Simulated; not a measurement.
**BaS under changes of volume**

One of the cells (32.576 Å³/atom); the others are scaled copies at fixed shape and fractional positions:

```xyz
2
Lattice="0.0000 3.1938 3.1938 3.1938 0.0000 3.1938 3.1938 3.1938 0.0000" Properties=species:S:1:pos:R:3 pbc="T T T"
Ba    0.0000    0.0000    0.0000
S     3.1938    3.1938    3.1938
```

* Program: an electronic-structure code
* Functional: r2SCAN
* Potentials or basis: all-electron LAPW, scalar-relativistic
* Cutoff: 137 eV (chosen from the basis error)
* Basis error allowed: 0.001 eV/atom
* k mesh: 7 × 7 × 7
* Occupations: fermi-dirac, width 0.05 eV
* Spin: no spin polarisation

| volume (Å³/atom) | energy over the lowest point (meV/atom) | pressure (GPa) | gap on the mesh (eV) |
| --- | --- | --- | --- |
| 30.622 | ? | ? | ? |
| 31.273 | 16.47 | 3.0 | 2.55 |
| 31.925 | 6.77 | 1.8 | 2.58 |
| 32.576 | 1.43 | 0.8 | 2.61 |
| 33.228 | 0.00 | -0.1 | 2.64 |
| 33.879 | 2.10 | -0.9 | 2.67 |
| 34.531 | 7.35 | -1.7 | 2.69 |

**Question.** What does the run at 30.622 Å³/atom give?

**Answer.** Energy over the lowest point 31.03 meV/atom; pressure 4.2 GPa; gap on the mesh 2.51 eV.

Worked out: A Birch-Murnaghan fit of order 3 (a polynomial in V^(-2/3)) to the other rows has its minimum at 33.15 Å³/atom with B0 = V·E''(V) = 45 GPa and B' = 4.4. It gives 31.01 meV/atom at 30.622 Å³/atom, against the run's 31.03, and -dE/dV = 4.2 GPa, against 4.2. A straight line through the other rows of the gap, of slope 1.44 eV per unit of ln V, extrapolates to 2.52 eV, against the run's 2.51.

Energies are extrapolated to zero smearing.

Caveats: spin-orbit coupling is left out, which moves the levels of the heavy elements; an odd mesh through Γ misses points on the zone boundary, where band edges often lie.

Run times: 7 timed runs behind this (r2SCAN single point; inputs of 2 atoms) took 5.6 to 5.9 s of wall time each (median 5.7 s), on one thread of Arm Neoverse V2. Launch command: `dft run input.yaml --threads 1 --pin off --max-ram 3072MiB --backend cpu --events-out ev --progress --plain --runs-dir out`. The hosts were shared, so the times are rough. The program was a development build.
